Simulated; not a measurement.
Crystal: MnBr2.

```
Br Mn
1.0
     3.82000    0.00000    0.00000
    -1.91000    3.30822    0.00000
     0.00000    0.00000    6.19000
Br Mn
2 1
Cartesian
  1.9100 1.1027 4.6425
  0.0000 2.2055 1.5475
  0.0000 0.0000 0.0000
```

Base run:

- Program: an electronic-structure code
- Functional: PBE
- Potentials or basis: built-in PAW
- Cutoff: 420 eV (not typed: the program's choice for these potentials)
- k mesh: 8 × 8 × 5
- Occupations: fermi-dirac, width 0.05 eV
- Spin: collinear spin, ferromagnetic start
- Starting moments: [0.0, 0.0, 4.0] μB

Its results: band gap on the k mesh 1.43 eV, indirect (least direct gap 1.50 eV); pressure 1.2 GPa; net moment 5.00 μB per cell; site moments Br +0.11; Mn +4.42 μB; largest force 0.221 eV/Å.

Task: The run is repeated on the same cell with these changes: functional from PBE to LDA. What comes out?

Result: Band gap on the k mesh 1.10 eV, indirect (least direct gap 1.17 eV); pressure -3.5 GPa; net moment 5.00 μB per cell; site moments Br +0.12; Mn +4.38 μB; largest force 0.546 eV/Å.

LDA binds more tightly than PBE, so the same cell stands under less pressure.

Caveats: the cell's inner coordinates are idealised or old, which leaves forces on the atoms; this functional lacks dispersion, which binds the layers, so the pressure and a relaxed spacing across them are unreliable (some runs); the PAW data sets come from PBE, with cores solved anew for the run's functional, which leaves a small shift of forces and pressure (some runs).

Wall-clock times with 3 atoms in the input: PBE band structure, 14 s on 2 threads of AMD EPYC 7R43 (Zen 3); LDA band structure, 23 s on one thread of Intel Xeon at 2.3 GHz. Launch command of the longer: `dft run input.yaml --threads 1 --pin off --max-ram 3584MiB --backend cpu --events-out ev --progress --plain --runs-dir out`. Each time covers all that its run computed. The hosts were shared with other jobs. The program was a development build.
